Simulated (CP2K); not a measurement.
## In2Au under changes of volume

One of the cells (22.907 Å³/atom); the others are scaled copies at fixed shape and fractional positions:

```
CELL_PARAMETERS angstrom
4.59761 0.00000 0.00000
2.29880 3.98165 0.00000
2.29880 1.32722 3.75393
ATOMIC_POSITIONS crystal
Au 0.00000 0.00000 0.00000
In 0.75000 0.75000 0.75000
In 0.25000 0.25000 0.25000
```

- Program: CP2K 2026.2
- Functional: PBEsol
- Potentials or basis: POTENTIAL_UZH Au GTH-PBE-q19, In GTH-PBE-q13; TZVP-MOLOPT-PBE-GTH basis
- Density cutoff: 8163 eV
- k mesh: 7 × 7 × 7
- Occupations: fermi-dirac, width 0.05 eV
- Spin: no spin polarisation

```tsv
volume (Å³/atom)	energy over the lowest point (meV/atom)	pressure (GPa)
21.532	37.84	7.3
21.990	20.56	5.1
22.448	9.06	3.2
22.907	2.49	1.6
23.365	0.00	0.3
23.823	0.75	-0.9
24.281	?	?
```

Task: What does the run at 24.281 Å³/atom give?

Result: Energy over the lowest point 4.53 meV/atom; pressure -2.0 GPa.

Worked out: A Birch-Murnaghan fit of order 3 (a polynomial in V^(-2/3)) to the other rows has its minimum at 23.47 Å³/atom with B0 = V·E''(V) = 56 GPa (rough, since the energies scatter). It gives 4.23 meV/atom at 24.281 Å³/atom, against the run's 4.53, and -dE/dV = -1.6 GPa, against -2.0.

Energies are extrapolated to zero smearing.

Caveats: the potentials were made for another functional, which shifts forces and pressure; the basis of atomic orbitals isn't converged, which shifts pressures, moduli and gaps.

Cost: 7 timed runs behind this (PBEsol single point; inputs of 3 atoms) took 2.3 to 2.6 min of wall time each (median 2.4 min), on one thread of Arm Neoverse V1. Launch command: `OMP_NUM_THREADS=1 cp2k.psmp -i in2au_eos.inp -o in2au_eos.out`. The hosts were shared with other jobs.
